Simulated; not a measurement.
A relaxation computed with an electronic-structure code, from input to last step.

```yaml
crystal:
  lattice:
    - [4.1379057469, 0.0, 0.0]
    - [0.0, 4.2434645669, 0.0]
    - [0.0, 0.0, 4.2434645669]
  atoms:
    - { symbol: Cu, position: [0.25, 0.25, 0.25] }
    - { symbol: Cu, position: [0.25, 0.75, 0.75] }
    - { symbol: Cu, position: [0.75, 0.75, 0.25] }
    - { symbol: Cu, position: [0.75, 0.25, 0.75] }
    - { symbol: O, position: [0.0, 0.0, 0.0] }
    - { symbol: O, position: [0.5, 0.5, 0.5] }
basis:
  ecutwfc: 420
kpoints:
  mp_grid: { grid: [8, 8, 8] }
hamiltonian:
  xc: pbesol
scf:
  occupations: { method: gaussian, width: 0.02 }
output:
  forces: true
  stress: true
  eigenvalues: true
relax:
  adjacent_minimum: "off"
  f_tol: 0.008
  max_steps: 40
  cell: { stress_tol: 0.015, fix: [a, angles] }
```

```bash
dft run input.yaml --threads 1 --pin off --max-ram 2560MiB --backend cpu --events-out ev --progress --plain --runs-dir out
```

Method: DFT PBEsol, scalar-relativistic, plane waves, PAW.

Of 6 frames 5 are shown, positions in Å and forces in eV/Å; the SCF threshold varies from step to step. Steps run on the plane waves of an earlier cell, with a Pulay correction in the pressure. The basis is chosen afresh for the last frame, the zero of the energies, and at times for earlier ones too; energy and pressure step there, also at an unchanged geometry.

```xyz
6
Lattice="4.1379 0.0000 0.0000 0.0000 4.2435 0.0000 0.0000 0.0000 4.2435" Properties=species:S:1:pos:R:3:forces:R:3 pbc="T T T" step=1 free_energy_over_end_meV_per_atom=0.40 pressure_GPa=1.34
Cu    1.0345    1.0609    1.0609    0.0000    0.0000    0.0000
Cu    1.0345    3.1826    3.1826    0.0000    0.0000    0.0000
Cu    3.1034    3.1826    1.0609    0.0000    0.0000    0.0000
Cu    3.1034    1.0609    3.1826    0.0000    0.0000    0.0000
O     0.0000    0.0000    0.0000    0.0000    0.0000    0.0000
O     2.0690    2.1217    2.1217    0.0000    0.0000    0.0000
6
Lattice="4.1379 0.0000 0.0000 0.0000 4.2515 0.0000 0.0000 0.0000 4.2515" Properties=species:S:1:pos:R:3:forces:R:3 pbc="T T T" step=2 free_energy_over_end_meV_per_atom=0.25 pressure_GPa=0.81
Cu    1.0345    1.0629    1.0629    0.0000    0.0000    0.0000
Cu    1.0345    3.1886    3.1886    0.0000    0.0000    0.0000
Cu    3.1034    3.1886    1.0629    0.0000    0.0000    0.0000
Cu    3.1034    1.0629    3.1886    0.0000    0.0000    0.0000
O     0.0000    0.0000    0.0000    0.0000    0.0000    0.0000
O     2.0690    2.1257    2.1257    0.0000    0.0000    0.0000
6
Lattice="4.1379 0.0000 0.0000 0.0000 4.2611 0.0000 0.0000 0.0000 4.2611" Properties=species:S:1:pos:R:3:forces:R:3 pbc="T T T" step=3 free_energy_over_end_meV_per_atom=0.27 pressure_GPa=0.18
Cu    1.0345    1.0653    1.0653    0.0000    0.0000    0.0000
Cu    1.0345    3.1958    3.1958    0.0000    0.0000    0.0000
Cu    3.1034    3.1958    1.0653    0.0000    0.0000    0.0000
Cu    3.1034    1.0653    3.1958    0.0000    0.0000    0.0000
O     0.0000    0.0000    0.0000    0.0000    0.0000    0.0000
O     2.0690    2.1305    2.1305    0.0000    0.0000    0.0000
6
Lattice="4.1379 0.0000 0.0000 0.0000 4.2611 0.0000 0.0000 0.0000 4.2611" Properties=species:S:1:pos:R:3:forces:R:3 pbc="T T T" step=4 free_energy_over_end_meV_per_atom=0.00 pressure_GPa=0.21
Cu    1.0345    1.0653    1.0653    0.0000    0.0000    0.0000
Cu    1.0345    3.1958    3.1958    0.0000    0.0000    0.0000
Cu    3.1034    3.1958    1.0653    0.0000    0.0000    0.0000
Cu    3.1034    1.0653    3.1958    0.0000    0.0000    0.0000
O     0.0000    0.0000    0.0000    0.0000    0.0000    0.0000
O     2.0690    2.1305    2.1305    0.0000    0.0000    0.0000
6
Lattice="4.1379 0.0000 0.0000 0.0000 4.2618 0.0000 0.0000 0.0000 4.2618" Properties=species:S:1:pos:R:3:forces:R:3 pbc="T T T" step=6 free_energy_over_end_meV_per_atom=0.00 pressure_GPa=0.17
Cu    1.0345    1.0654    1.0654    0.0000    0.0000    0.0000
Cu    1.0345    3.1963    3.1963    0.0000    0.0000    0.0000
Cu    3.1034    3.1963    1.0654    0.0000    0.0000    0.0000
Cu    3.1034    1.0654    3.1963    0.0000    0.0000    0.0000
O     0.0000    0.0000    0.0000    0.0000    0.0000    0.0000
O     2.0690    2.1309    2.1309    0.0000    0.0000    0.0000
```

It took 2.3 min on 1 thread of Arm Neoverse V1, with other jobs on the host, peak memory 0.49 GiB.